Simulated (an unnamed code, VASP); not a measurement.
This is a calculation of HfB for the unnamed code.

File input.yaml:

```yaml
crystal:
  lattice:
    - [0.0, 2.2944961772, 2.2944961772]
    - [2.2944961772, 0.0, 2.2944961772]
    - [2.2944961772, 2.2944961772, 0.0]
  atoms:
    - { symbol: Hf, position: [0.5, 0.5, 0.5] }
    - { symbol: B, position: [0.0, 0.0, 0.0] }
hamiltonian:
  xc: pbesol
  pseudopotentials: { kind: paw }
kpoints:
  mp_grid: { grid: [10, 10, 10] }
scf:
  occupations: { method: fermi_dirac, width: 0.05 }
output:
  forces: true
  stress: true
  eigenvalues: true
```

Potentials or basis: unnamed-code PAW.

The run is started by

```sh
$ dft run input.yaml --threads 1 --pin off --max-ram 3584MiB --backend cpu --events-out ev --progress --plain --runs-dir out
```

**Question.** Set up the same calculation for VASP 6.6.1. Potentials there: VASP PAW PBE potentials, release 64 (Hf_pv, B).

**Answer.** As run (the cutoff follows the program's own potentials):

File INCAR:

```
SYSTEM = HfB
PREC     = Accurate       ! precision mode
ENCUT    = 520            ! plane-wave cutoff, eV
EDIFF    = 1E-7           ! SCF threshold, eV
ISMEAR   = -1             ! smearing method
SIGMA    = 0.05           ! smearing width, eV
LREAL    = .False.        ! projectors in reciprocal space
LASPH    = .True.         ! aspherical terms in the spheres
NELM     = 80             ! most SCF steps
ALGO     = Normal         ! electronic algorithm
ISIF     = 2              ! what is computed and relaxed
LWAVE    = .False.        ! write WAVECAR
LCHARG   = .False.        ! write CHGCAR
GGA      = PS             ! functional
NBANDS   = 14             ! bands
```

Contents of KPOINTS:

```
regular mesh
0
Gamma
  10 10 10
  0 0 0
```

The input POSCAR:

```
HfB
1.0
    0.0000000000      2.2944961772      2.2944961772
    2.2944961772      0.0000000000      2.2944961772
    2.2944961772      2.2944961772      0.0000000000
Hf B
1 1
Direct
    0.5000000000      0.5000000000      0.5000000000
    0.0000000000      0.0000000000      0.0000000000
```

Potentials or basis: VASP PAW PBE potentials, release 64 (Hf_pv, B).

The run is started by

```sh
$ cat potpaw_PBE.64/Hf_pv/POTCAR potpaw_PBE.64/B/POTCAR > POTCAR
$ mpirun -np 1 vasp_std > vasp.out
```

Both were run:

|  | VASP | unnamed code | unnamed code less VASP |
| --- | --- | --- | --- |
| gap on the k mesh at the Fermi level (eV) | none | none | - |
| pressure (GPa) | 30.0 | 28.7 | -1.28 |

A gap of «none» marks a metal or a gap that the smearing closes. The functional is the same, so the differences come from potentials, cutoffs and numerics. The two sets of potentials don't hold the same shells in valence.

Caveats: the PAW data sets were made with another functional, which shifts forces and pressure a little (VASP); the PAW data sets come from PBE, with cores solved anew for the run's functional, which leaves a small shift of forces and pressure (unnamed code). The runs have no spin-orbit coupling, so splittings on Hf are missing.

How long it took:

|  | unnamed code | VASP |
| --- | --- | --- |
| wall time | 1.6 s | not given |
| run on | 1 thread | 1 core |
| processor | Intel Xeon at 2.3 GHz | Intel Xeon Platinum 8375C (Ice Lake) |
| launch command | `dft run input.yaml --threads 1 --pin off --max-ram 3584MiB --backend cpu --events-out ev --progress --plain --runs-dir out` | `mpirun -np 1 vasp_std > vasp.out` |

Each run was timed once on a shared host, so it is rough. A run may also have computed things that aren't shown. The unnamed code was a development build.
